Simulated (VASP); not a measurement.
Runs of VASP 6.6.1 on SiTe2. Symmetry: P-3m1, No. 164, trigonal system. The conventional cell has a = 3.800 Å, b = 3.800 Å, c = 7.079 Å, α = 90.00°, β = 90.00°, γ = 120.00°. Te (site symmetry 3m) is surrounded by 3 Si at 2.72 Å. Around Si (site symmetry -3m) lie 6 Te at 2.72 Å. The cell comes from a database or a generator and needn't be the stable form of this composition.

```csv
task,level,potentials or basis,spin,cell,k mesh,smearing,gap on the mesh (eV),pressure (GPa),moment (μB),largest force (eV/Å)
single point,LDA,"VASP PAW LDA potentials, release 54 (Te, Si)",off,as given,8 × 8 × 4,gaussian 0.05 eV,none,(b),-,0.04
electron localisation function,PBEsol+rVV10,"VASP PAW PBE potentials, release 64 (Te, Si)","collinear, random start",as given,8 × 8 × 4,tetrahedron,none,-1.7,0.00,(c)
electrostatic potential,r2SCAN+D3(BJ),"VASP PAW PBE potentials, release 64 (Te, Si)",off,volume scaled by 1.04,8 × 8 × 4,fermi-dirac 0.02 eV,none,(a),-,0.21
electric field gradients,revPBE+D4,"VASP PAW PBE potentials, release 64 (Te, Si)","collinear, ferrimagnetic start, SOC",volume scaled by 1.25,6 × 6 × 3,fermi-dirac 0.02 eV,-,-7.8,0.00,1.01
```

Alike in all rows: cutoff (eV) 520.

Task: Estimate the missing entries.

Result: (a) -2.9; (b) -2.4; (c) 0.10.

Caveats: the PAW data sets were made with another functional, which shifts forces and pressure a little (some runs); tetrahedron occupations give inexact forces and stress in metals (some runs).

A k mesh can miss the band edges, and rows without SOC leave out spin-orbit coupling on Te.

A gap of «none» marks a metal or a gap under the smearing width.

Runs at the PBE level aren't shown here.

Run times: 4 timed runs behind this (inputs of 3 atoms) took 29 s to 3.9 min of wall time each, on one MPI rank of AMD EPYC 9R45 (Zen 5) or Intel Xeon Platinum 8488C (Sapphire Rapids). Among them: LDA single point, 29 s. Launch command of the longest: `mpirun -np 1 vasp_ncl > vasp.out`. The hosts were shared with other jobs, which can slow a run.
